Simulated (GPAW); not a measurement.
# CsPbCl3 (Pm-3m) in GPAW: notebook

The runs below take CsPbCl3 through equation of state, single point, with r2SCAN, PBE+D4, PBEint, TB-mBJ.

All numbers are computed with GPAW 26.7.0; they aren't measurements. Logs are shortened: lines on timing, memory, paths and dates and some standing lists are left out, and cuts for length are marked. The log counts tension as positive stress, the text compression.

## (1) The crystal as given

It takes space group Pm-3m (No. 221, cubic). Conventional cell: a = 5.605 Å, b = 5.605 Å, c = 5.605 Å, α = 90.00°, β = 90.00°, γ = 90.00°. Pb (site symmetry m-3m) has 6 Cl at 2.80 Å as nearest neighbours. Cs (site symmetry m-3m) is surrounded by 12 Cl at 3.96 Å. Around Cl (site symmetry 4/mmm) lie 2 Pb at 2.80 Å.

## (2) Equation of state, r2SCAN

run.py

```python
from ase.eos import EquationOfState
from ase.io import Trajectory, read
from ase.units import GPa
from gpaw import GPAW, PW

atoms = read('CsPbCl3.cif')

traj = Trajectory('eos.traj', 'w')
volumes, energies = [], []
for x in [0.94, 0.96, 0.98, 1.0, 1.02, 1.04, 1.06]:
    a = atoms.copy()
    a.set_cell(atoms.cell * x**(1 / 3), scale_atoms=True)
    calc = GPAW(mode=PW(600),
                xc='MGGA_X_R2SCAN+MGGA_C_R2SCAN',
                kpts={'size': (4, 4, 4), 'gamma': True},
                occupations={'name': 'fermi-dirac', 'width': 0.05},
                nbands=37,
                convergence={'density': 1e-05, 'energy': 1e-05},
                maxiter=150,
                txt=f'eos-{x:.2f}.txt')
    a.calc = calc
    energies.append(a.get_potential_energy(force_consistent=True))
    volumes.append(a.get_volume())
    p = -a.get_stress()[:3].mean() / GPa
    calc.write(f'eos-{x:.2f}.gpw')
    traj.write(a)
    print(f'{x:.2f} {volumes[-1]:10.4f} A^3 {energies[-1]:14.6f} eV {p:9.3f} GPa', flush=True)

v0, e0, B = EquationOfState(volumes, energies, eos='birchmurnaghan').fit()
print(f'V0 = {v0:.4f} A^3, E0 = {e0:.6f} eV, B0 = {B / GPa:.2f} GPa')
```

CsPbCl3.cif

```cif
data_CsPbCl3
_cell_length_a 5.60500000
_cell_length_b 5.60500000
_cell_length_c 5.60500000
_cell_angle_alpha 90.00000000
_cell_angle_beta 90.00000000
_cell_angle_gamma 90.00000000
_space_group_name_H-M_alt 'P1'
_space_group_name_Hall 'P 1'
_space_group_IT_number 1
loop_
_space_group_symop_operation_xyz
'x,y,z'
loop_
_atom_site_label
_atom_site_type_symbol
_atom_site_symmetry_multiplicity
_atom_site_Wyckoff_symbol
_atom_site_fract_x
_atom_site_fract_y
_atom_site_fract_z
_atom_site_occupancy
Pb1 Pb 1 a 0.5000000000 0.5000000000 0.5000000000 1
Cs1 Cs 1 a 0.0000000000 0.0000000000 0.0000000000 1
Cl1 Cl 1 a 0.5000000000 0.0000000000 0.5000000000 1
Cl2 Cl 1 a 0.0000000000 0.5000000000 0.5000000000 1
Cl3 Cl 1 a 0.5000000000 0.5000000000 0.0000000000 1
```

Potentials or basis: GPAW PAW data sets (gpaw-data 1.2.1), pw.

On the command line:

```sh
$ OMP_NUM_THREADS=1 python run.py
```

Output:

```text
__  _  _
 | _ |_)|_||  |
 |__||  | ||/\| - 26.7.0

Input parameters:
  mode=PW(ecut=600.0),
  convergence={'density': 1e-05, 'energy': 1e-05},
  kpts=MonkhorstPack(size=(4, 4, 4), gamma=True),
  maxiter=150,
  nbands=37,
  occupations=Occupations(name='fermi-dirac', width=0.05),
  xc=XC(name='MGGA_X_R2SCAN+MGGA_C_R2SCAN')

Diagonalizing LCAO Hamiltonian
Converting LCAO to pw mode
    .------------.
   /|            |
  / |            |
 *  |            |
 |  |            |
 | Cl    Pb      |
 |  |   Cl       |
 |  .------------.
 | /     Cl     /
 |/            /
 Cs-----------*

Atoms  # Å, Bohr magnetons
|   | symbol |        x |        y |        z |    initial magnetic moments |
|---|--------|----------|----------|----------|-----------------------------|
| 0 |     Pb | 2.745290 | 2.745290 | 2.745290 | ( 0.0000,  0.0000,  0.0000) |
| 1 |     Cs | 0.000000 | 0.000000 | 0.000000 | ( 0.0000,  0.0000,  0.0000) |
| 2 |     Cl | 2.745290 | 0.000000 | 2.745290 | ( 0.0000,  0.0000,  0.0000) |
| 3 |     Cl | 0.000000 | 2.745290 | 2.745290 | ( 0.0000,  0.0000,  0.0000) |
| 4 |     Cl | 2.745290 | 2.745290 | 0.000000 | ( 0.0000,  0.0000,  0.0000) |

Unit cell  # Å
| periodic |        x |        y |        z |  lengths |    angles |
|----------|----------|----------|----------|----------|-----------|
|      yes | 5.490580 | 0.000000 | 0.000000 | 5.490580 | 90.000000 |
|      yes | 0.000000 | 5.490580 | 0.000000 | 5.490580 | 90.000000 |
|      yes | 0.000000 | 0.000000 | 5.490580 | 5.490580 | 90.000000 |

Number of symmetries: 48
Symmetry operations  # r_c * U_cc + t_c -> r_c
|    | kind |            matrix            |
|----|------|------------------------------|
|  0 |  E   |  1, 0, 0,  0, 1, 0,  0, 0, 1 |
|  1 |  σ   |  1, 0, 0,  0, 1, 0,  0, 0,-1 |
|  2 |  σ   |  1, 0, 0,  0, 0, 1,  0, 1, 0 |
|  3 |  C4  |  1, 0, 0,  0, 0, 1,  0,-1, 0 |
|  4 |  C4  |  1, 0, 0,  0, 0,-1,  0, 1, 0 |
|  5 |  σ   |  1, 0, 0,  0, 0,-1,  0,-1, 0 |
|  6 |  σ   |  1, 0, 0,  0,-1, 0,  0, 0, 1 |
|  7 |  C2  |  1, 0, 0,  0,-1, 0,  0, 0,-1 |
|  8 |  σ   |  0, 1, 0,  1, 0, 0,  0, 0, 1 |
|  9 |  C2  |  0, 1, 0,  1, 0, 0,  0, 0,-1 |
| 10 |  C3  |  0, 1, 0,  0, 0, 1,  1, 0, 0 |
| 11 |  S6  |  0, 1, 0,  0, 0, 1, -1, 0, 0 |
| 12 |  S6  |  0, 1, 0,  0, 0,-1,  1, 0, 0 |
| 13 |  C3  |  0, 1, 0,  0, 0,-1, -1, 0, 0 |
| 14 |  C4  |  0, 1, 0, -1, 0, 0,  0, 0, 1 |
| 15 |  S4  |  0, 1, 0, -1, 0, 0,  0, 0,-1 |
| 16 |  C3  |  0, 0, 1,  1, 0, 0,  0, 1, 0 |
| 17 |  S6  |  0, 0, 1,  1, 0, 0,  0,-1, 0 |
| 18 |  σ   |  0, 0, 1,  0, 1, 0,  1, 0, 0 |
| 19 |  C4  |  0, 0, 1,  0, 1, 0, -1, 0, 0 |
| 20 |  C2  |  0, 0, 1,  0,-1, 0,  1, 0, 0 |
| 21 |  S4  |  0, 0, 1,  0,-1, 0, -1, 0, 0 |
| 22 |  S6  |  0, 0, 1, -1, 0, 0,  0, 1, 0 |
| 23 |  C3  |  0, 0, 1, -1, 0, 0,  0,-1, 0 |
| 24 |  S6  |  0, 0,-1,  1, 0, 0,  0, 1, 0 |
| 25 |  C3  |  0, 0,-1,  1, 0, 0,  0,-1, 0 |
| 26 |  C4  |  0, 0,-1,  0, 1, 0,  1, 0, 0 |
| 27 |  σ   |  0, 0,-1,  0, 1, 0, -1, 0, 0 |
| 28 |  S4  |  0, 0,-1,  0,-1, 0,  1, 0, 0 |
| 29 |  C2  |  0, 0,-1,  0,-1, 0, -1, 0, 0 |
| 30 |  C3  |  0, 0,-1, -1, 0, 0,  0, 1, 0 |
| 31 |  S6  |  0, 0,-1, -1, 0, 0,  0,-1, 0 |
| 32 |  C4  |  0,-1, 0,  1, 0, 0,  0, 0, 1 |
| 33 |  S4  |  0,-1, 0,  1, 0, 0,  0, 0,-1 |
| 34 |  S6  |  0,-1, 0,  0, 0, 1,  1, 0, 0 |
| 35 |  C3  |  0,-1, 0,  0, 0, 1, -1, 0, 0 |
| 36 |  C3  |  0,-1, 0,  0, 0,-1,  1, 0, 0 |
| 37 |  S6  |  0,-1, 0,  0, 0,-1, -1, 0, 0 |
| 38 |  σ   |  0,-1, 0, -1, 0, 0,  0, 0, 1 |
| 39 |  C2  |  0,-1, 0, -1, 0, 0,  0, 0,-1 |
| 40 |  σ   | -1, 0, 0,  0, 1, 0,  0, 0, 1 |
| 41 |  C2  | -1, 0, 0,  0, 1, 0,  0, 0,-1 |
| 42 |  C2  | -1, 0, 0,  0, 0, 1,  0, 1, 0 |
| 43 |  S4  | -1, 0, 0,  0, 0, 1,  0,-1, 0 |
| 44 |  S4  | -1, 0, 0,  0, 0,-1,  0, 1, 0 |
| 45 |  C2  | -1, 0, 0,  0, 0,-1,  0,-1, 0 |
| 46 |  C2  | -1, 0, 0,  0,-1, 0,  0, 0, 1 |
| 47 |  i   | -1, 0, 0,  0,-1, 0,  0, 0,-1 |

BZ-sampling:
  Number of BZ points: 64
  Number of IBZ points: 10

  Monkhorst-Pack size: [4, 4, 4]
  Monkhorst-Pack shift: [0.125, 0.125, 0.125]

K-points  # in reciprocal-cell coordinates
|   |                                coordinates |     weight |
|---|--------------------------------------------|------------|
| 0 | (  0.00000000,   0.00000000,   0.00000000) | 0.01562500 |
| 1 | (  0.25000000,   0.00000000,   0.00000000) | 0.09375000 |
| 2 | (  0.25000000,   0.25000000,   0.00000000) | 0.18750000 |
| 3 | (  0.25000000,   0.25000000,   0.25000000) | 0.12500000 |
| 4 | (  0.50000000,   0.00000000,   0.00000000) | 0.04687500 |
| 5 | (  0.50000000,   0.25000000,   0.00000000) | 0.18750000 |
| 6 | (  0.50000000,   0.25000000,   0.25000000) | 0.18750000 |
| 7 | (  0.50000000,   0.50000000,   0.00000000) | 0.04687500 |
| 8 | (  0.50000000,   0.50000000,   0.25000000) | 0.09375000 |
| 9 | (  0.50000000,   0.50000000,   0.50000000) | 0.01562500 |

Plane wave coefficients: 5552
Cutoff: 600.0 eV

Spin-components: 1 (collinear spins)
Bands:           37
Projectors:      26
Spin-degeneracy: 2
Datatype:        complex128

Parallelization:
  kpt:    1
  domain: 1
  band:   1

Density:
  Valence electrons: 44.0
  Components: 1
  Grid points: [32 32 32]
  Charge: 0.0  # |e|

Potential:
  Grid points: [32 32 32]

species:
  Pb:
    name:    Lead
    Z:       82.0
    valence: 14
    core:    68
    charge:  0.0  # [|e|]
    compensation charges:
      type: gauss
      rc: 0.38  # [Å]
      lmax: 2
    cutoffs:
      filter: 2.36  # [Å]
      core: 2.43  # [Å]
    projectors
    | kind |    occ | energy [eV] | rcut [Å] |
    |------|--------|-------------|----------|
    |   6s |  2.000 |     -11.969 |    1.259 |
    |   6p |  2.000 |      -3.506 |    1.275 |
    |   5d | 10.000 |     -21.211 |    1.217 |
    |    s |        |      15.243 |    1.259 |
    |    p |        |      23.705 |    1.275 |
    |    d |        |       6.001 |    1.217 |

    Using partial waves for Pb as LCAO basis

  Cs:
    name:    Caesium
    Z:       55.0
    valence: 9
    core:    46
    charge:  0.0  # [|e|]
    compensation charges:
      type: gauss
      rc: 0.33  # [Å]
      lmax: 2
    cutoffs:
      filter: 2.06  # [Å]
      core: 2.51  # [Å]
    projectors
    | kind |    occ | energy [eV] | rcut [Å] |
    |------|--------|-------------|----------|
    |   5s |  2.000 |     -26.706 |    1.164 |
    |   6s |  1.000 |      -2.085 |    1.164 |
    |   5p |  6.000 |     -13.523 |    1.058 |
    |    p |        |      13.688 |    1.058 |
    |    d |        |       0.000 |    1.058 |

    Using partial waves for Cs as LCAO basis

  Cl:
    name:    Chlorine
    Z:       17.0
    valence: 7
    core:    10
    charge:  0.0  # [|e|]
    compensation charges:
      type: gauss
      rc: 0.25  # [Å]
      lmax: 2
    cutoffs:
      filter: 1.40  # [Å]
      core: 1.49  # [Å]
    projectors
    | kind |    occ | energy [eV] | rcut [Å] |
    |------|--------|-------------|----------|
    |   3s |  2.000 |     -20.689 |    0.794 |
    |   3p |  5.000 |      -8.594 |    0.794 |
    |    s |        |       6.523 |    0.794 |
    |    p |        |      18.617 |    0.794 |
    |    d |        |       0.000 |    0.794 |

    Using partial waves for Cl as LCAO basis

Reference energy: -816739.388037  # eV

eigensolver:
  PPCG
  Converge bands: occupied
  niter=2

density mixing:
  MSR1-Mixer
  Pratt-step length: 0.05
  Maximum mixing coefficient: 0.75
  Old densities: 10
  SVD Regularization: 0.005
  Good broyden scale: 1.0
  Trust region scale: 1.0
  Backstep threshold: 4.0
  History deletion threshold: 6.0
  Fourier metric: weight=20.0, sigma=0.015

occupation numbers:
  Fermi-Dirac:
    width: 0.0500  # eV

poisson solver:
  ecut: 4800.0  # eV

xc functional:
  name: MGGA_X_R2SCAN+MGGA_C_R2SCAN with 2 nearest neighbor stencil

convergence criteria:
- Maximum integral of absolute [dens]ity change: 1e-05 electrons / valence electron
- Maximum [total energy] change in last 3 cyles: 1e-05 eV / valence electron
- Maximum integral of absolute [eigenst]ate change: 4e-08 eV^2 / valence electron
maximum number of iterations: 150

SCF iterations
|iter     | |      energy | eigst |  dens |
|---------|-|-------------|-------|-------|
|iter:   1| |  -73.579668 | +0.11 |       |
|iter:   2| |  -63.461848 | -1.11 | -1.30 |
|iter:   3| |-5242342.202961 | +6.02 | -1.28 |
|iter:   4| |   11.237488 | +2.21 | +2.04 |
|iter:   5| |  -57.296348 | +1.39 | -0.37 |
|iter:   6| |  -63.112992 | +0.11 | -1.56 |
|iter:   7| |  -63.081500 | -1.38 | -1.64 |
|iter:   8| |  -63.062624 | -2.45 | -1.86 |
|iter:   9| |  -63.150296 | -2.37 | -1.96 |
|iter:  10| |  -63.098012 | -2.83 | -1.78 |
|iter:  11| |  -63.074914 | -3.08 | -2.08 |
|iter:  12| |  -63.074663 | -4.65 | -2.96 |
|iter:  13| |  -63.074643c| -5.21 | -3.25 |
|iter:  14| |  -63.074646c| -6.69 | -4.01 |
|iter:  15| |  -63.074647c| -7.89c| -4.62 |
|iter:  16| |  -63.074646c| -7.46c| -4.79 |
|iter:  17| |  -63.074646c| -8.22c| -5.75c|

Converged in 17 steps
Energy contributions relative to reference atoms: (reference = -816739.388037)

Energy contributions:
  Kinetic:          24.176629
  Coulomb:         -22.209504
  Zero:             -0.737805
  External:          0.000000
  Xc:              -64.303967
  Entropy:          -0.000000
  Spinorbit:         0.000000
  ----------------------------
  Free energy:     -63.074646
  Extrapolated:    -63.074646

dipole moment: (-51.295809, -51.295809, -51.295809)  # |e|*Ang

Fermi level: 4.773
Eigenvalues  # (at kpt = [0.000, 0.000, 0.000])
| band index |      eig [eV] | occ [0-2] |
|------------|---------------|-----------|
|          0 |       -18.594 |     2.000 |
|        ... |               |           |
|         14 |        -1.781 |     2.000 |
|         15 |        -1.781 |     2.000 |
|         16 |         0.378 |     2.000 |
|         17 |         0.378 |     2.000 |
|         18 |         0.378 |     2.000 |
|         19 |         0.523 |     2.000 |
[... 8 lines left out ...]
|         28 |        10.533 |     0.000 |
|         29 |        10.533 |     0.000 |
|        ... |               |           |
|         36 |        15.431 |     0.000 |

Gap: 1.907 eV
Transition (v -> c):
  (s=0, k=9, n=21, [0.50, 0.50, 0.50]) -> (s=0, k=9, n=22, [0.50, 0.50, 0.50])
No difference between direct/indirect transitions

Stress tensor  # eV/Ang^3
|         x |         y |         z |
|-----------|-----------|-----------|
| -0.019112 |  0.000000 |  0.000000 |
|  0.000000 | -0.019112 |  0.000000 |
|  0.000000 |  0.000000 | -0.019112 |

# Writing to eos-0.94.gpw (mode='')
```

Run time: 15 min. Hardware: 1 thread of Arm Neoverse V2, shared host; peak memory 1.4 GiB.

What came out:

* Equilibrium volume: 36.57 Å³/atom (rough: see the caveat)
* Bulk modulus: 25 GPa (rough)

Energy against volume, from the lowest point:
```tsv
volume (Å³/atom)	energy (meV/atom)
33.104	30.92
33.809	18.84
34.513	10.05
35.217	4.18
35.922	0.94
36.626	0.00
37.330	1.22
```

Caveat: the PAW data sets were made with another functional, which shifts forces and pressure a little.

(Continued in part 2 of 2.)
